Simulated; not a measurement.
The system is HfTe2.

```xyz
3
Lattice="3.9924 0.0000 0.0000 -1.9962 3.4575 0.0000 0.0000 0.0000 7.0324" Properties=species:S:1:pos:R:3 pbc="T T T"
Hf    0.0000    0.0000    0.0000
Te    1.9962    1.1525    5.2933
Te    0.0000    2.3050    1.7391
```

The cell is a database's computed one.

* Program: an electronic-structure code
* Task: single point
* Functional: PBE
* Potentials or basis: all-electron LAPW, scalar-relativistic
* Cutoff: 246 eV (chosen from the basis error)
* Basis error allowed: 0.001 eV/atom
* k mesh: 8 × 8 × 4
* Occupations: fermi-dirac, width 0.05 eV
* Spin: no spin polarisation

On this cell: pressure 0.7 GPa; largest force 0.223 eV/Å; band gap on the k mesh none (metal or under the smearing width).

The same run follows on a disturbed copy (atoms moved at random, drawn with an rms of 0.05 Å):

```
Hf Te
1.0
     3.99240    0.00000    0.00000
    -1.99620    3.45752    0.00000
     0.00000    0.00000    7.03236
Hf Te
1 2
Direct
  0.00055 0.00536 0.00277
  0.66977 0.34223 0.74545
  0.32348 0.67180 0.24820
```

**Question.** What does the disturbed cell give?

**Answer.** The energy (extrapolated to zero smearing) moves by +2.7 meV/atom; pressure -0.2 GPa; largest force 0.486 eV/Å; band gap on the k mesh none (metal or under the smearing width).

Forces in eV/Å, atoms in the order of the input:
```
Hf  -0.085  0.020 -0.478
Te  -0.067 -0.034  0.268
Te   0.151  0.014  0.210
```

Stress tensor (GPa, compression positive):
```
-0.42 -0.24  0.61
-0.24 -0.32  0.13
 0.61  0.13  0.09
```

Caveats: this functional lacks dispersion, which binds the layers, so the pressure and a relaxed spacing across them are unreliable (some runs).

Of two timed runs behind this (PBE single point; inputs of 3 atoms), the shorter needed 8.2 s of wall time and the longer 52 s, on 2 threads of AMD EPYC 9R45 (Zen 5). Launch command: `dft run input.yaml --threads 2 --pin off --max-ram 5120MiB --backend cpu --events-out ev --progress --plain --runs-dir out`. The hosts were shared, and the program was a development build.
